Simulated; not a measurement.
## Ionic part of the dielectric constant of RbCl at 21 GPa, mode by mode

Method: DFT PBE, scalar-relativistic, plane waves, PAW. Cutoff 420 eV, 6×6×6 k-points (Γ-centred), fixed occupations. No spin polarisation. Phonons by linear response, acoustic sum rule imposed.

Symmetry: Pm-3m, No. 221, cubic system. Conventional cell: a = 3.461 Å, b = 3.461 Å, c = 3.461 Å, α = 90.00°, β = 90.00°, γ = 90.00°. Around Rb (site symmetry m-3m) lie 8 Cl at 3.00 Å. Cl (site symmetry m-3m) has 8 Rb at 3.00 Å as nearest neighbours.

Other phases may be more stable at this pressure.

The primitive cell has V = 41.48 Å³ and ε∞,yy = 3.341. Each polar mode adds Δε = (4.92064×10⁷/V)·S/ν² along y, with S its oscillator strength in e²/amu, ν in cm⁻¹ and V in Å³.

Question: From these modes, find each Δε and ε0,yy.
```csv
ν (cm⁻¹),S_yy (e²/amu)
229.5,0.06273
```

Answer:
| ν (cm⁻¹) | Δε |
| --- | --- |
| 229.5 | 1.41 |

The sum is 1.413, so ε0,yy = 4.75; the run's tensor has 4.75.

Question: Where do the longitudinal modes lie for a wave vector along y?

Answer: At 274 cm⁻¹. The Lyddane–Sachs–Teller product Π(ν_LO/ν_TO)² = 1.42 matches ε0/ε∞ = 1.42.

This CsCl-type form isn't the usual stable structure of the compound at low pressure.

The PBE phonon run behind this took 12 s of wall time on one thread (processor not recorded). The program was a development build.
